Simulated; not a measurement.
PdRh: the effect of functional

The system is PdRh.

```xyz
2
Lattice="1.3511 0.7800 4.4035 -1.3511 0.7800 4.4035 0.0000 -1.5601 4.4035" Properties=species:S:1:pos:R:3 pbc="T T T"
Pd    0.0000    0.0000    0.0000
Rh    0.0000    0.0000    6.6052
```

The cell comes from a database or a generator and needn't be the stable form of this composition.

The cell isn't the ideal one: volume scaled by 0.94.

Alike in all runs:

| Quantity | Value |
| --- | --- |
| Program | unnamed code |
| Task | single point |
| Potentials or basis | all-electron LAPW, scalar-relativistic |
| Basis error allowed | 0.001 eV/atom |
| k mesh | 11 × 11 × 11 |
| Occupations | fermi-dirac, width 0.05 eV |
| Spin | no spin polarisation |

| functional | cutoff | pressure (GPa) |
| --- | --- | --- |
| LDA | 277 eV (chosen from the basis error) | -4.4 |
| PBEsol | 278 eV (chosen from the basis error) | 1.8 |
| r2SCAN | 278 eV (chosen from the basis error) | ? |

Task: What does the run with functional r2SCAN give?

Result: Pressure 6.7 GPa.

Wall times with 2 atoms in the input: PBEsol single point, 94 s; LDA single point, 98 s; r2SCAN single point, 1.9 min. They ran on one thread of Arm Neoverse N1. Each time covers all that its run computed. The hosts were shared, and the program was a development build.
